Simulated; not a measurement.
**Computed properties of KEuS$_{2}$**

```
CELL_PARAMETERS angstrom
2.04905 1.18302 7.27373
-2.04905 1.18302 7.27373
0.00000 -2.36604 7.27373
ATOMIC_POSITIONS crystal
K 0.00000 0.00000 0.00000
Eu 0.50000 0.50000 0.50000
S 0.23536 0.23536 0.23536
S 0.76464 0.76464 0.76464
```

Atoms are numbered in the order listed.

Structure: COD 2105800, as refined from experiment and not relaxed.

Semilocal functionals without a Hubbard term describe localised f shells poorly; where the shell is localised, the real material differs.

Other magnetic orders may lie lower; this is the state that the run reached.

No spin–orbit coupling, which matters for the heavy atoms here.

Methods: DFT, PBE, all-electron LAPW, scalar-relativistic; DFT, PBE, PAW with the program's default frozen-core files, scalar-relativistic.

For LAPW: a Γ-centred 10×10×10 k mesh, Fermi–Dirac smearing of 0.03 eV, basis error target 1 meV/atom, spin-polarised from start moments Eu2 7 μB. PAW takes a cutoff of 420 eV at this cell. The runs share mesh, smearing and spin set-up. Values come from LAPW unless marked.

```json
{"Moments in the spheres": "K1 -0.01, Eu2 6.40, S3 -0.16 μB", "Volume per atom": "26.45 Å³"}
```

Problem. Stress xx, yy, zz (compression positive): what does the calculation give?

Solution. 2.23, 2.23, 1.53 GPa.

Problem. Predict this quantity. Bader charges (from the PAW run).

Solution. K1 +0.79, Eu2 +1.66, S3 -1.22 e.

Problem. Predict this quantity. Löwdin charges (with 0.11 e of the cell spilling out of the atomic basis, so their sizes and signs hang on that basis).

Solution. K1 0.76, Eu2 0.27, S3 -0.46 e.

Problem. Give the computed value. Density of states at the Fermi level (0.2 eV bin).

Solution. 4.61 states/eV per cell.

Problem. Largest force: what does the calculation give?

Solution. 0.067 eV/Å on S3.

Problem. Give the computed value. Band gap.

Solution. none: bands cross the Fermi level, a metal.

Problem. Pressure at this cell: what does the calculation give?

Solution. 2.00 GPa.

Problem. Give the computed value. Moment of the cell.

Solution. 6.00 μB.

Time and hardware: of two timed runs behind this (inputs of 4 atoms), the shorter took 88 s of wall time and the longer 5.4 min, on one thread (processor not recorded). The program was a development build.
